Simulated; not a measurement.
# ScBi under changes of volume

One of the cells (27.328 Å³/atom); the others are scaled copies at fixed shape and fractional positions:

```
Bi Sc
1.0
     0.00000    3.01210    3.01210
     3.01210    0.00000    3.01210
     3.01210    3.01210    0.00000
Bi Sc
1 1
Direct
  0.00000 0.00000 0.00000
  0.50000 0.50000 0.50000
```

The cell comes from a database or a generator and needn't be the stable form of this composition.

- Program: an electronic-structure code
- Functional: PBE
- Potentials or basis: built-in PAW
- Cutoff: 420 eV (not typed: the program's choice for these potentials)
- k mesh: 8 × 8 × 8
- Occupations: fermi-dirac, width 0.05 eV
- Spin: no spin polarisation

```tsv
volume (Å³/atom)	energy over the lowest point (meV/atom)	pressure (GPa)
25.688	?	?
26.235	10.31	2.9
26.781	2.92	1.5
27.328	0.00	0.2
27.875	1.12	-0.9
28.421	5.89	-1.9
28.968	13.94	-2.8
```

Q: What does the run at 25.688 Å³/atom give?

A: Energy over the lowest point 22.67 meV/atom; pressure 4.4 GPa.

Worked out: A Birch-Murnaghan fit of order 3 (a polynomial in V^(-2/3)) to the other rows has its minimum at 27.44 Å³/atom with B0 = V·E''(V) = 58 GPa and B' = 4.2. It gives 22.70 meV/atom at 25.688 Å³/atom, against the run's 22.67, and -dE/dV = 4.4 GPa, against 4.4.

Energies are extrapolated to zero smearing.

Timing: 7 timed runs behind this (PBE single point; inputs of 2 atoms) took 0.72 to 0.77 s of wall time each (median 0.75 s), on 2 threads of Arm Neoverse V2. Launch command: `dft run input.yaml --threads 2 --pin off --max-ram 5120MiB --backend cpu --events-out ev --progress --plain --runs-dir out`. The hosts were shared, so the times are rough. The program was a development build.
